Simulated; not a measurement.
# MnPt3 (P1): convergence with smearing width

Aim: find how far smearing width must go before the results for MnPt3 settle, at r2SCAN. This setting moves, with any that are tied to it; all else stays.

Program: an electronic-structure code. These are calculated values, not measurements. Logs are shortened: lines on timing, memory, paths and dates and some standing lists are left out, and cuts for length are marked.

**1. The cell of the first run**

The typed cell holds 4 atoms: a = 3.900 Å, b = 3.900 Å, c = 3.900 Å, α = 90.00°, β = 90.00°, γ = 90.00°.

The cell isn't the ideal one: atoms moved at random, drawn with an rms of 0.05 Å.

**2. With smearing width 0.3 eV**

input.yaml reads:

```yaml
crystal:
  lattice:
    - [3.9, 0.0, 0.0]
    - [0.0, 3.9, 0.0]
    - [0.0, 0.0, 3.9]
  atoms:
    - { symbol: Pt, position: [0.505081, 0.493453, 0.003496] }
    - { symbol: Pt, position: [0.503409, -0.014659, 0.503846] }
    - { symbol: Pt, position: [-0.005926, 0.501385, 0.507879] }
    - { symbol: Mn, position: [-0.000666, -0.005411, 0.012076], spin: 4.0 }
hamiltonian:
  xc: r2scan
  pseudopotentials: { kind: paw }
magnetization:
  spin_polarized: true
kpoints:
  mp_grid: { grid: [5, 5, 5] }
scf:
  occupations: { method: cold, width: 0.3 }
output:
  forces: true
  stress: true
  eigenvalues: true
```

Potentials or basis: built-in PAW.

Launch:

```console
$ dft run input.yaml --threads 2 --pin off --max-ram 5632MiB --backend cpu --events-out ev --progress --plain --runs-dir out
```

The log of the run:

```text
Warning: RAYON_NUM_THREADS=2 ignored (pool sized by the plan → 2); use --threads N
Engine: dft, x86_64-unknown-linux-gnu
Pseudopotentials: kind: paw
Pseudopotential: Pt, paw, valence charge 18, recommended cutoff 500 eV (meta_gga), Pt.paw
Pseudopotential: Mn, paw, valence charge 15, recommended cutoff 500 eV (meta_gga), Mn.paw
Functional definition: r2SCAN
  parameter k0 = 0.174
  parameter k1 = 0.065
  parameter a1 = 4.9479
  exchange = r2scan_x(k0 = k0, k1 = k1, a1 = a1)
  correlation = r2scan_c
Crystal: 4 atoms, lattice volume = 59.319 Å³
Basis set: ecut = 500 eV, 1503 PW (Γ), exchange–correlation on 120×120×120 points (64 copies of the dense FFT grid, shifted against one another)
Bands: 44, of which v1, the nominal top of the filled ones, is band 35 counted from 1 (34 counted from 0)
Symmetry: 1 space group operations
Space group: P1 (ITA 1), of the structure as read, at distance tolerance 3.9e-5 Å
Magnetic group: BNS 1.1 (UNI 1), of the structure as read, at distance tolerance 3.9e-5 Å
k-points: 63 of 125 (time reversal used)
Non-local potential: Pt, projectors of the file, l = 0: 3, l = 1: 2, l = 2: 2, l = 3: 1
[... 51 lines left out ...]
--- Per-component energies (eV) ---
  E_band       = -701.997278
  E_kinetic    = 2217.193604
  E_local      = -6285.827801  (includes V_loc(G=0)·N_el)
  E_nonlocal   = 855.803761
  E_hartree    = 2413.345049
  E_xc         = -860.833598
  E_vxc        = -1175.688863  (∫ρ·V_xc dr)
  E_paw        = -29755.428521  (= ΣΔE_a)
  E_vpaw       = -1216.374840  (= ΣTr[D̂ρ^β])
  E_aug_tail   = 0.000472  (compensation charges beyond the density's cutoff)
  E_vtau       = 76.212484  (kinetic-family band-sum trace: ∫τ·v_τ [+ j·A + Jᵃ·Aᵃ] dr)
  E_ewald      = -10099.607288
  E_core_change = -0.977526  (= ΣΔE_core)
  E_smearing   = -0.001826  (= −TS)
  E_closure    = 0.000000  (closes the sum)
  Σ components = -41516.333675   (vs F -41516.333675, Δ=0.00e0)
--- Forces (eV/Å), atoms counted from 1 ---
  atom   1  Pt    -0.39281328    -0.24760186     0.12666068
  atom   2  Pt    -0.33933011     0.68989381     0.08988802
  atom   3  Pt     0.58779612    -0.53381686    -0.05347818
  atom   4  Mn     0.14434161     0.09153081    -0.16306662
  max |Σ_I F_I| component: 5.90e-6 eV/Å
--- Stress (GPa, compression-positive) ---
        3.144445      -0.294093      -0.120258
       -0.294093       3.008300      -0.044861
       -0.120258      -0.044861       3.035414
  P = ⅓ Tr σ = 3.0627 GPa (30.627 kbar)
--- Band table (eV; the first three rows and the last of 126) ---
  k-point 0 ↑: bands = ["-79.2943", "-79.2539", "-79.2504", "-63.4746", "-33.1376", "-33.1308", "-33.1289", "-32.8613", "-32.8594", "-32.8578", "-32.7623", "-32.7609", "-32.7606", "-30.9480", "-30.9477", "-30.9473", "11.2264", "14.0512", "14.5834", "14.5898", "14.7806", "14.7872", "14.7928", "17.5844", "17.5877", "17.6006", "19.2493", "19.2539", "20.5958", "20.6034", "20.6691", "20.6767", "20.6783", "21.2881", "21.7776", "21.7846", "21.7915", "23.1862", "23.1945", "23.2064", "30.0106", "30.0170", "31.8147", "32.8676"]
  k-point 1 ↑: bands = ["-79.2910", "-79.2543", "-79.2532", "-63.4746", "-33.1206", "-33.1104", "-33.0961", "-32.8700", "-32.8660", "-32.8551", "-32.7951", "-32.7746", "-32.7732", "-30.9514", "-30.9494", "-30.9487", "11.7587", "14.3795", "14.7433", "14.9800", "14.9917", "15.0993", "15.1140", "17.3024", "17.8111", "17.8252", "18.9708", "19.3372", "19.4885", "19.4914", "20.0933", "20.4069", "20.6562", "20.7244", "20.7419", "20.8752", "21.1609", "21.7884", "25.2174", "25.2313", "29.7487", "30.0143", "32.6398", "32.6476"]
  k-point 2 ↑: bands = ["-79.2839", "-79.2608", "-79.2538", "-63.4746", "-33.0860", "-33.0730", "-33.0098", "-32.8968", "-32.8888", "-32.8696", "-32.8555", "-32.7928", "-32.7912", "-30.9571", "-30.9517", "-30.9510", "13.1226", "14.6742", "15.1911", "15.4597", "15.8858", "16.0013", "16.0305", "16.6863", "17.5867", "17.6058", "18.3846", "18.4781", "18.5016", "18.6385", "19.1834", "19.3759", "19.5674", "19.5893", "19.7015", "20.4265", "20.6507", "21.7937", "28.0136", "28.0264", "29.2976", "29.3213", "30.7546", "30.7611"]
  k-point 62 ↓: bands = ["-79.0839", "-79.0716", "-79.0614", "-57.7181", "-32.9074", "-32.7608", "-32.7553", "-32.7128", "-32.6960", "-32.6068", "-32.5530", "-32.5443", "-32.5286", "-25.2298", "-25.2269", "-25.2263", "13.7890", "15.2627", "15.6338", "16.1256", "16.1645", "16.5192", "17.1687", "17.3787", "17.4813", "17.5595", "18.6738", "19.0740", "19.2368", "19.3667", "19.6821", "20.6137", "21.4682", "23.1340", "23.4859", "23.7194", "23.7820", "24.3492", "26.8248", "26.9917", "28.1458", "29.0665", "32.9025", "35.0305"]
```

It took 20 s on 2 threads of AMD EPYC 9R45 (Zen 5), shared host; peak memory 0.68 GiB.

What came out:

| Quantity | Value |
| --- | --- |
| Free energy | -41516.3337 eV |
| Pressure | 3.1 GPa |
| Largest force | 0.796 eV/Å |
| Band gap on the k mesh | none (metal or under the smearing width) |
| Net moment | 4.77 μB per cell |
| Absolute moment | 5.07 μB per cell |
| Site moments | Pt +0.23; Mn +4.09 μB |

**3. With smearing width 0.2 eV**

Changes to input.yaml since step 2:

```diff
@@ -18,3 +18,3 @@
 scf:
-  occupations: { method: cold, width: 0.3 }
+  occupations: { method: cold, width: 0.2 }
 output:
```

Potentials or basis: built-in PAW.

Launch:

```console
$ dft run input.yaml --threads 2 --pin off --max-ram 5632MiB --backend cpu --events-out ev --progress --plain --runs-dir out
```

Wall time 21 s (2 threads of AMD EPYC 9R45 (Zen 5), shared host); peak memory 0.68 GiB.

What came out:

```
Free energy            : -41516.3297 eV
Pressure               : 3.2 GPa
Largest force          : 0.788 eV/Å
Band gap on the k mesh : none (metal or under the smearing width)
Net moment             : 4.85 μB per cell
Absolute moment        : 5.14 μB per cell
Site moments           : Pt +0.26; Mn +4.09 μB
```

**4. With smearing width 0.15 eV**

Changes to input.yaml since step 3:

```diff
@@ -18,3 +18,3 @@
 scf:
-  occupations: { method: cold, width: 0.2 }
+  occupations: { method: cold, width: 0.15 }
 output:
```

Launch:

```console
$ dft run input.yaml --threads 2 --pin off --max-ram 5632MiB --backend cpu --events-out ev --progress --plain --runs-dir out
```

Wall time 20 s (2 threads of AMD EPYC 9R45 (Zen 5), shared host); peak memory 0.68 GiB.

What came out:

```yaml
Free_energy: -41516.3279 eV
Pressure: 3.2 GPa
Largest_force: 0.780 eV/Å
Band_gap_on_the_k_mesh: none (metal or under the smearing width)
Net_moment: 4.87 μB per cell
Absolute_moment: 5.17 μB per cell
Site_moments: Pt +0.27; Mn +4.09 μB
```

**5. With smearing width 0.1 eV**

Changes to input.yaml since step 4:

```diff
@@ -18,3 +18,3 @@
 scf:
-  occupations: { method: cold, width: 0.15 }
+  occupations: { method: cold, width: 0.1 }
 output:
```

Launch:

```console
$ dft run input.yaml --threads 2 --pin off --max-ram 5632MiB --backend cpu --events-out ev --progress --plain --runs-dir out
```

It took 20 s on 2 threads of AMD EPYC 9R45 (Zen 5), shared host; peak memory 0.69 GiB.

Results:

```yaml
Free_energy: -41516.3281 eV
Pressure: 3.2 GPa
Largest_force: 0.770 eV/Å
Band_gap_on_the_k_mesh: none (metal or under the smearing width)
Net_moment: 4.86 μB per cell
Absolute_moment: 5.16 μB per cell
Site_moments: Pt +0.26; Mn +4.09 μB
```

**6. With smearing width 0.05 eV**

Changes to input.yaml since step 5:

```diff
@@ -18,3 +18,3 @@
 scf:
-  occupations: { method: cold, width: 0.1 }
+  occupations: { method: cold, width: 0.05 }
 output:
```

Potentials or basis: built-in PAW.

Launch:

```console
$ dft run input.yaml --threads 2 --pin off --max-ram 5632MiB --backend cpu --events-out ev --progress --plain --runs-dir out
```

Run time: 18 s. Hardware: 2 threads of AMD EPYC 9R45 (Zen 5), shared host; peak memory 0.69 GiB.

It converged, with:

```yaml
Free_energy: -41516.3305 eV
Pressure: 3.3 GPa
Largest_force: 0.758 eV/Å
Band_gap_on_the_k_mesh: none (metal or under the smearing width)
Net_moment: 4.88 μB per cell
Absolute_moment: 5.17 μB per cell
Site_moments: Pt +0.27; Mn +4.10 μB
```

**7. With smearing width 0.025 eV**

Changes to input.yaml since step 6:

```diff
@@ -18,3 +18,3 @@
 scf:
-  occupations: { method: cold, width: 0.05 }
+  occupations: { method: cold, width: 0.025 }
 output:
```

Launch:

```console
$ dft run input.yaml --threads 2 --pin off --max-ram 5632MiB --backend cpu --events-out ev --progress --plain --runs-dir out
```

It took 19 s on 2 threads of AMD EPYC 9R45 (Zen 5), shared host; peak memory 0.68 GiB.

Results (log left out):

```
Free energy            : -41516.3321 eV
Pressure               : 3.3 GPa
Largest force          : 0.769 eV/Å
Band gap on the k mesh : none (metal or under the smearing width)
Net moment             : 4.90 μB per cell
Absolute moment        : 5.17 μB per cell
Site moments           : Pt +0.27; Mn +4.10 μB
```

**8. With smearing width 0.01 eV**

Changes to input.yaml since step 7:

```diff
@@ -18,3 +18,3 @@
 scf:
-  occupations: { method: cold, width: 0.025 }
+  occupations: { method: cold, width: 0.01 }
 output:
```

Launch:

```console
$ dft run input.yaml --threads 2 --pin off --max-ram 5632MiB --backend cpu --events-out ev --progress --plain --runs-dir out
```

It took 19 s on 2 threads of AMD EPYC 9R45 (Zen 5), shared host; peak memory 0.68 GiB.

Results (log left out):

| Property | Result |
| --- | --- |
| Free energy | -41516.3321 eV |
| Pressure | 3.2 GPa |
| Largest force | 0.775 eV/Å |
| Band gap on the k mesh | none (metal or under the smearing width) |
| Net moment | 4.90 μB per cell |
| Absolute moment | 5.17 μB per cell |
| Site moments | Pt +0.27; Mn +4.10 μB |

**9. With smearing width 0.005 eV**

Changes to input.yaml since step 8:

```diff
@@ -18,3 +18,3 @@
 scf:
-  occupations: { method: cold, width: 0.01 }
+  occupations: { method: cold, width: 0.005 }
 output:
```

Potentials or basis: built-in PAW.

Launch:

```console
$ dft run input.yaml --threads 2 --pin off --max-ram 5632MiB --backend cpu --events-out ev --progress --plain --runs-dir out
```

Wall time 19 s (2 threads of AMD EPYC 9R45 (Zen 5), shared host); peak memory 0.68 GiB.

Results (log left out):

* Free energy: -41516.3320 eV
* Pressure: 3.2 GPa
* Largest force: 0.775 eV/Å
* Band gap on the k mesh: none (metal or under the smearing width)
* Net moment: 4.90 μB per cell
* Absolute moment: 5.17 μB per cell
* Site moments: Pt +0.27; Mn +4.10 μB

**10. Result**

| smearing width | energy less the tightest run, at zero smearing (meV/atom) | pressure (GPa) | largest force (eV/Å) | absolute moment (μB) | SCF cycles | CPU time (s) | peak memory (GiB) |
| --- | --- | --- | --- | --- | --- | --- | --- |
| 0.3 eV | -0.25 | 3.06 | 0.796 | 5.07 | 20 | 39 | 0.68 |
| 0.2 eV | 1.41 | 3.19 | 0.788 | 5.14 | 20 | 40 | 0.68 |
| 0.15 eV | 1.29 | 3.19 | 0.780 | 5.17 | 20 | 39 | 0.68 |
| 0.1 eV | 0.76 | 3.20 | 0.770 | 5.16 | 19 | 39 | 0.69 |
| 0.05 eV | 0.11 | 3.31 | 0.758 | 5.17 | 19 | 36 | 0.69 |
| 0.025 eV | -0.06 | 3.28 | 0.769 | 5.17 | 18 | 36 | 0.68 |
| 0.01 eV | 0.00 | 3.23 | 0.775 | 5.17 | 18 | 38 | 0.68 |
| 0.005 eV | 0.00 | 3.23 | 0.775 | 5.17 | 18 | 38 | 0.68 |

Against the tightest run, the energy stays within 1 meV/atom from 0.1 eV on; the pressure stays within 0.1 GPa from 0.2 eV on; the largest force stays within 0.005 eV/Å from 0.01 eV on; the absolute moment stays within 0.02 μB from 0.15 eV on. Narrower smearing needs a denser k mesh, so at a fixed mesh the narrowest width isn't the most accurate. The tightest run that finished is the yardstick and may itself not be fully converged.

Caveats: the magnetic or orbital state may not be the lowest; the PAW data sets come from PBE, with cores solved anew for the run's functional, which leaves a small shift of forces and pressure.
